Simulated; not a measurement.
Crystal: FeSi.

```
Fe Si
1.0
     4.46700    0.00000    0.00000
     0.00000    4.46700    0.00000
     0.00000    0.00000    4.46700
Fe Si
4 4
Direct
  0.14217 0.14174 0.13966
  0.37417 0.87374 0.63966
  0.64217 0.37374 0.87166
  0.87417 0.64174 0.37166
  0.85267 0.85224 0.85016
  0.66367 0.16324 0.35016
  0.35267 0.66324 0.16116
  0.09833 0.29034 0.61589
```

The cell isn't the ideal one: atom 8 moved 0.45 Å.

Base run:

```yaml
Program: an electronic-structure code
Functional: r2SCAN
Potentials_or_basis: all-electron LAPW, scalar-relativistic
Cutoff: 328 eV (chosen from the basis error)
Basis_error_allowed: 0.002 eV/atom
k_mesh: 6 × 6 × 6
Occupations: fermi-dirac, width 0.05 eV
Spin: collinear spin, ferromagnetic start
Starting_moments: "[3.0, 3.0, 3.0, 3.0, 0.0, 0.0, 0.0, 0.0] μB"
```

Its results: pressure 0.8 GPa; net moment 4.22 μB per cell; site moments Fe +0.93, +1.39, +1.60, +1.06; Si -0.07, -0.06 μB; largest force 3.446 eV/Å.

Problem. The run is repeated on the same cell with these changes: functional from r2SCAN to PBE. What comes out?

Solution. Pressure 2.0 GPa; net moment 0.98 μB per cell; site moments Fe +0.17, +0.28, +0.50, +0.16; Si -0.01 μB; largest force 3.919 eV/Å.

Caveats: forces of over 1 eV/Å show positions far from the minimum, so gaps and moduli don't describe the material at rest; the starting moments weren't kept (some runs).

Time and hardware: of two timed runs behind this (inputs of 8 atoms), the shorter needed 7.8 min of wall time and the longer 21 min, on 4 threads of AMD EPYC 7R13 (Zen 3) or Intel Xeon Platinum 8375C (Ice Lake). For example: r2SCAN band structure, 7.8 min. The hosts were shared, so the times are rough. The program was a development build.
